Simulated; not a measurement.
A plane-wave DFT run (scalar-relativistic PAW potentials unless the input names others): input and command.

```yaml
crystal:
  lattice:
    - [-1.4474429843, 1.4474429843, 1.4474429843]
    - [1.4474429843, -1.4474429843, 1.4474429843]
    - [1.4474429843, 1.4474429843, -1.4474429843]
  atoms:
    - { symbol: Fe, position: [0.0, 0.0, 0.0], spin: 3.09 }
basis:
  ecutwfc: 500
kpoints:
  mp_grid: { grid: [20, 20, 20] }
hamiltonian:
  xc: r2scan
scf:
  occupations: { method: gaussian, width: 0.1 }
  max_iter: 100
output:
  forces: true
  eigenvalues: true
  stress: true
magnetization:
  spin_polarized: [1, 2]
```

```bash
dft run input.yaml --threads 1 --pin off --max-ram 2560MiB --backend cpu --events-out ev --progress --plain --runs-dir out
```

Task: Will this input run?

Result: The program refuses it, because of a value of the wrong type (magnetization.spin_polarized: true → [1, 2]). With the sound run's settings it is accepted.

Abridged log:
```
Error: YAML parse error: error: line 22 column 19: expected string scalar
  --> <input>:22:19
   |
20 |   stress: true
21 | magnetization:
22 |   spin_polarized: [1, 2]
   |                   ^ expected string scalar
```